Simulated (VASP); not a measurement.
Runs of VASP 6.6.1 on AgI. It takes space group F-43m (No. 216, cubic). The conventional cell has a = 6.473 Å, b = 6.473 Å, c = 6.473 Å, α = 90.00°, β = 90.00°, γ = 90.00°. I (site symmetry -43m) has 4 Ag at 2.80 Å as nearest neighbours. Ag (site symmetry -43m) has 4 I at 2.80 Å as nearest neighbours. Measurements of this composition are mostly on another form, of space group No. 229.

| task | level | spin | exchange at q = 0 | screening parameter | gap on the mesh (eV) | pressure (GPa) |
| --- | --- | --- | --- | --- | --- | --- |
| band structure | PBE0 | off | truncated | - | 3.12 | 1.9 |
| single point | HSE06 | SOC, no magnetisation | - | 0.2 1/A | - | 2.0 |
| band structure | HSE06 | off | - | 0.2 1/A | (a) | 2.0 |
| band structure | HSE03 | off | - | - | 2.27 | 2.0 |

Alike in all rows: potentials or basis VASP PAW PBE potentials, release 64 (I, Ag); cell as given; k mesh 6 × 6 × 6; cutoff (eV) 520; smearing gaussian 0.02 eV.

Q: Fill in the values left out.

A: (a) 2.48.

Caveats: the PAW data sets were made with another functional, which shifts forces and pressure a little; spin-orbit coupling is left out, which moves the levels of the heavy elements (some runs).

A k mesh can miss the band edges, and rows without SOC leave out spin-orbit coupling on Ag, I.

Wall times with 2 atoms in the input: HSE03 band structure, 17 min; HSE06 band structure, 17 min; PBE0 band structure, 17 min; HSE06 single point with spin-orbit coupling, 20 min. They ran on 4 MPI ranks of Intel Xeon 6975P-C (Granite Rapids). Launch command of the longest: `mpirun -np 4 vasp_ncl > vasp.out`. Each time covers all that its run computed. The hosts were shared with other jobs, which can slow a run.
